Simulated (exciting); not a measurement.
# TlS (Pm-3m) in exciting: a series of runs

Aim: see how the results for TlS move with the level of theory and the settings. Levels: LDA, PBEsol. Tasks: single point.

Program: exciting sodium. These are calculated values, not measurements. Logs are shortened: lines on timing, memory, paths and dates and some standing lists are left out, and cuts for length are marked.

**1. The crystal as given**

It takes space group Pm-3m (No. 221, cubic). The conventional cell has a = 3.596 Å, b = 3.596 Å, c = 3.596 Å, α = 90.00°, β = 90.00°, γ = 90.00°. Tl (site symmetry m-3m) is surrounded by 8 S at 3.11 Å. S (site symmetry m-3m) is surrounded by 8 Tl at 3.11 Å.

The cell comes from a database or a generator and needn't be the stable form of this composition.

**2. Single point, LDA**

Contents of input.xml:

```xml
<input>
  <title>TlS</title>
  <structure speciespath="./" tshift="false">
    <crystal scale="1">
      <basevect>6.794765394119 0.000000000000 0.000000000000</basevect>
      <basevect>0.000000000000 6.794765394119 0.000000000000</basevect>
      <basevect>0.000000000000 0.000000000000 6.794765394119</basevect>
    </crystal>
    <species speciesfile="Tl.xml" rmt="2.3">
      <atom coord="0.500000000000 0.500000000000 0.500000000000"/>
    </species>
    <species speciesfile="S.xml" rmt="1.9">
      <atom coord="0.000000000000 0.000000000000 0.000000000000"/>
    </species>
  </structure>
  <groundstate do="fromscratch" ngridk="7 7 7" rgkmax="7.5" gmaxvr="14" lmaxapw="10" lmaxmat="10" lmaxvr="8" xctype="LDA_PW" stype="Gaussian" swidth="0.00367493" nempty="10" ValenceRelativity="iora*" epsengy="1e-05" epspot="1e-05" maxscl="60" tforce="true" outputlevel="normal"/>
</input>
```

Potentials or basis: all-electron LAPW+lo, shipped species files, valence relativity iora*.

On the command line:

```console
OMP_NUM_THREADS=1 exciting_smp
```

INFO.OUT:

```text
================================================================================
EXCITING SODIUM started
[... 10 lines left out ...]

 Lattice vectors (cartesian) :
      6.7947653941      0.0000000000      0.0000000000
      0.0000000000      6.7947653941      0.0000000000
      0.0000000000      0.0000000000      6.7947653941

 Reciprocal lattice vectors (cartesian) :
      0.9247096762      0.0000000000      0.0000000000
      0.0000000000      0.9247096762      0.0000000000
      0.0000000000      0.0000000000      0.9247096762

 Unit cell volume                           :     313.7064143112
 Brillouin zone volume                      :       0.7907081339

 Species :    1 (Tl)
     parameters loaded from                 :    Tl.xml
     name                                   :    thallium
     nuclear charge                         :     -81.00000000
     electronic charge                      :      81.00000000
     atomic mass                            :  372567.96410000
     muffin-tin radius                      :       2.30000000
     # of radial points in muffin-tin       :     450

     atomic positions (lattice) :
       1 :   0.50000000  0.50000000  0.50000000

 Species :    2 (S)
     parameters loaded from                 :    S.xml
     name                                   :    sulphur
     nuclear charge                         :     -16.00000000
     electronic charge                      :      16.00000000
     atomic mass                            :   58452.74216000
     muffin-tin radius                      :       1.90000000
     # of radial points in muffin-tin       :     300

     atomic positions (lattice) :
       1 :   0.00000000  0.00000000  0.00000000

 Total number of atoms per unit cell        :       2

 Spin treatment                             :    spin-unpolarised

 Number of Bravais lattice symmetries       :      48
 Number of crystal symmetries               :      48

 k-point grid                               :       7    7    7
 Total number of k-points                   :      20
 k-point set is reduced with crystal symmetries

 R^MT_min * |G+k|_max (rgkmax)              :       7.50000000
 Species with R^MT_min                      :       2 (S)
 Maximum |G+k| for APW functions            :       3.94736842
 Maximum |G| for potential and density      :      14.00000000

 G-vector grid sizes                        :      32    32    32
 Total number of G-vectors                  :   14531

 Maximum angular momentum used for
     APW functions                          :      10
     computing H and O matrix elements      :      10
     potential and density                  :       8
     inner part of muffin-tin               :       2

 Total nuclear charge                       :     -97.00000000
 Total electronic charge                    :      97.00000000
 Total core charge                          :      72.00000000
 Total valence charge                       :      25.00000000

 Number of empty states                     :      10
 Total number of valence states             :      23

 Maximum Hamiltonian size                   :     362
 Maximum number of plane-waves              :     341
 Total number of local-orbitals             :      21

 Exchange-correlation type                  :       3
     Perdew-Wang, Phys. Rev. B 45, 13244 (1992)

 Smearing scheme                            :    Gaussian
 Smearing width                             :       0.00367493

 Using multisecant Broyden potential mixing
[... 16 lines left out ...]
+ SCF iteration number :    1                                                  +
++++++++++++++++++++++++++++++++++++++++++++++++++++++++++++++++++++++++++++++++
 Total energy                               :    -20662.13809599
 _______________________________________________________________
 Fermi energy                               :         0.18410955
 Kinetic energy                             :     23904.09084371
 Coulomb energy                             :    -44171.08439430
 Exchange energy                            :      -385.39164499
 Correlation energy                         :        -9.75290041

 DOS at Fermi energy (states/Ha/cell)       :         2.73585244

 Electron charges :
     core                                   :        72.00000000
     core leakage                           :         0.00124825
     valence                                :        25.00000000
     interstitial                           :         5.19145740
     charge in muffin-tin spheres :
                  atom     1    Tl          :        78.14280766
                  atom     2     S          :        13.66573494
     total charge in muffin-tins            :        91.80854260
     total charge                           :        97.00000000

++++++++++++++++++++++++++++++++++++++++++++++++++++++++++++++++++++++++++++++++
+ SCF iteration number :    2                                                  +
++++++++++++++++++++++++++++++++++++++++++++++++++++++++++++++++++++++++++++++++
 Total energy                               :    -20671.48127576
 _______________________________________________________________
 Fermi energy                               :         0.19565159
 Kinetic energy                             :     23897.33126115
 Coulomb energy                             :    -44173.60007038
 Exchange energy                            :      -385.45912336
 Correlation energy                         :        -9.75334316

 DOS at Fermi energy (states/Ha/cell)       :        39.59301516

 Electron charges :
     core                                   :        72.00000000
     core leakage                           :         0.00124080
     valence                                :        25.00000000
     interstitial                           :         5.23685373
     charge in muffin-tin spheres :
                  atom     1    Tl          :        78.26080510
                  atom     2     S          :        13.50234118
     total charge in muffin-tins            :        91.76314627
     total charge                           :        97.00000000

 RMS change in effective potential (target) :  0.342100E-01  ( 0.100000E-04)
 Absolute change in total energy   (target) :   9.34318      ( 0.100000E-04)
 Charge distance                   (target) :  0.412653E-02  ( 0.100000E-04)
 Abs. change in max-nonIBS-force   (target) :   0.00000      ( 0.500000E-04)

++++++++++++++++++++++++++++++++++++++++++++++++++++++++++++++++++++++++++++++++
+ SCF iteration number :    3                                                  +
++++++++++++++++++++++++++++++++++++++++++++++++++++++++++++++++++++++++++++++++
 Total energy                               :    -20674.32599565
 _______________________________________________________________
 Fermi energy                               :         0.19999918
 Kinetic energy                             :     23895.12502014
 Coulomb energy                             :    -44174.22267643
 Exchange energy                            :      -385.47493475
 Correlation energy                         :        -9.75340461

 DOS at Fermi energy (states/Ha/cell)       :        45.10532420

 Electron charges :
     core                                   :        72.00000000
     core leakage                           :         0.00123744
     valence                                :        25.00000000
     interstitial                           :         5.25038520
     charge in muffin-tin spheres :
                  atom     1    Tl          :        78.30230753
                  atom     2     S          :        13.44730726
     total charge in muffin-tins            :        91.74961480
     total charge                           :        97.00000000
[... 251 lines left out ...]
 Electron charges :
     core                                   :        72.00000000
     core leakage                           :         0.00123232
     valence                                :        25.00000000
     interstitial                           :         5.24464365
     charge in muffin-tin spheres :
                  atom     1    Tl          :        78.31935230
                  atom     2     S          :        13.43600405
     total charge in muffin-tins            :        91.75535635
     total charge                           :        97.00000000

 RMS change in effective potential (target) :  0.979916E-08  ( 0.100000E-04)
 Absolute change in total energy   (target) :  0.770589E-05  ( 0.100000E-04)
 Charge distance                   (target) :  0.460940E-08  ( 0.100000E-04)
 Abs. change in max-nonIBS-force   (target) :   0.00000      ( 0.500000E-04)

++++++++++++++++++++++++++++++++++++++++++++++++++++++++++++++++++++++++++++++++
+ SCF iteration number :   13                                                  +
++++++++++++++++++++++++++++++++++++++++++++++++++++++++++++++++++++++++++++++++
 Total energy                               :    -20675.56099611
 _______________________________________________________________
 Fermi energy                               :         0.19769726
 Kinetic energy                             :     23894.08080330
 Coulomb energy                             :    -44174.40922026
 Exchange energy                            :      -385.47907675
 Correlation energy                         :        -9.75350240

 DOS at Fermi energy (states/Ha/cell)       :        46.50496404

 Electron charges :
     core                                   :        72.00000000
     core leakage                           :         0.00123232
     valence                                :        25.00000000
     interstitial                           :         5.24464361
     charge in muffin-tin spheres :
                  atom     1    Tl          :        78.31935227
                  atom     2     S          :        13.43600412
     total charge in muffin-tins            :        91.75535639
     total charge                           :        97.00000000

 RMS change in effective potential (target) :  0.701511E-08  ( 0.100000E-04)
 Absolute change in total energy   (target) :  0.288266E-05  ( 0.100000E-04)
 Charge distance                   (target) :  0.232679E-08  ( 0.100000E-04)
 Abs. change in max-nonIBS-force   (target) :   0.00000      ( 0.500000E-04)

++++++++++++++++++++++++++++++++++++++++++++++++++++++++++++++++++++++++++++++++
| Convergency criteria checked for the last 2 iterations                       +
| Convergence targets achieved. Performing final SCF iteration                 +
++++++++++++++++++++++++++++++++++++++++++++++++++++++++++++++++++++++++++++++++
 Total energy                               :    -20675.56099520
 _______________________________________________________________
 Fermi energy                               :         0.19769726
 Kinetic energy                             :     23894.08080371
 Coulomb energy                             :    -44174.40921979
 Exchange energy                            :      -385.47907672
 Correlation energy                         :        -9.75350240

 DOS at Fermi energy (states/Ha/cell)       :        46.50496820

 Electron charges :
     core                                   :        72.00000000
     core leakage                           :         0.00123232
     valence                                :        25.00000000
     interstitial                           :         5.24464362
     charge in muffin-tin spheres :
                  atom     1    Tl          :        78.31935227
                  atom     2     S          :        13.43600411
     total charge in muffin-tins            :        91.75535638
     total charge                           :        97.00000000

++++++++++++++++++++++++++++++++++++++++++++++++++++++++++++++++++++++++++++++++
+ Self-consistent loop stopped                                                 +
++++++++++++++++++++++++++++++++++++++++++++++++++++++++++++++++++++++++++++++++
 STATE.OUT is written

--------------------------------------------------------------------------------
- Writing atomic positions and forces                                          -
--------------------------------------------------------------------------------

 Atomic positions (lattice) :
 atom     1  Tl  :     0.50000000    0.50000000    0.50000000
 atom     2   S  :     0.00000000    0.00000000    0.00000000

 Total atomic forces including IBS (cartesian) :
 atom     1  Tl  :     0.00000000    0.00000000    0.00000000
 atom     2   S  :    -0.00000000    0.00000000    0.00000000

 Atomic force components including IBS (cartesian) :
 atom     1  Tl  :     0.00000000    0.00000000    0.00000000   HF force
                 :    -0.00000000    0.00000000    0.00000000   core correction
                 :     0.00000000    0.00000000    0.00000000   IBS correction
 atom     2   S  :    -0.00000000    0.00000000    0.00000000   HF force
                 :     0.00000000    0.00000000    0.00000000   core correction
                 :    -0.00000000    0.00000000    0.00000000   IBS correction

********************************************************************************
[... 7 lines left out ...]
| EXCITING SODIUM stopped                                                      =
================================================================================
```

Run time: 44 s. Hardware: 1 thread of AMD EPYC 7R43 (Zen 3), shared host; peak memory 0.14 GiB.

Results:

```
Free energy                                       : -562610.6846 eV
Band gap on the k mesh                            : none (metal or under the smearing width)
All electrons inside the program's atomic spheres : Tl 78.32; S 13.44 (radii Tl 2.3, S 1.9 bohr)
Density of states at the Fermi level              : 1.71 states/eV per cell
```

Caveat: the log's total energy holds no entropy term; the free energy is that total less TS from the occupations.

(Continued in part 2 of 2.)
